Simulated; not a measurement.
Structures of ZrH2: which is lowest?

Plane-wave DFT with scalar-relativistic PAW potentials, cutoff 420 eV, Γ-centred meshes chosen by cell and gap, Gaussian smearing with energies taken to zero width. Every cell was relaxed (cell and atoms) in a run of its own, within the symmetry of its start. Functional: PBEsol.

Relaxed structures (starts from databases or built by putting these elements on another compound's sites):
A. Fm-3m, 3 atoms in the computed cell, a = 4.763 Å; sites (symmetry × multiplicity) Zr m-3m × 4, H -43m × 8; start: built
B. I4/mmm, 3 atoms in the computed cell, a = 3.512 Å, c = 4.342 Å; sites (symmetry × multiplicity) Zr 4/mmm × 2, H -4m2 × 4; start: built

Task: Rank them by energy. Could pressure change the order?

Result:
```csv
structure,group,E − E(lowest) (meV/atom),V (Å³/atom),gap on mesh (eV)
B,I4/mmm,0.0,8.93,0.00
A,Fm-3m,10.8,9.00,0.00
```

B is lowest, 11 meV/atom under A. The lowest is also the densest of these, so pressure wouldn't bring one of the others in at first order. Other structures may lie lower than all of these, and vibrations aren't counted.

Of two timed runs behind this (PBEsol cell relaxation; inputs of 3 atoms), the shorter took 6.4 s of wall time and the longer 23 s, on one thread of Arm Neoverse V1. The hosts were shared, so the times are rough. The program was a development build.
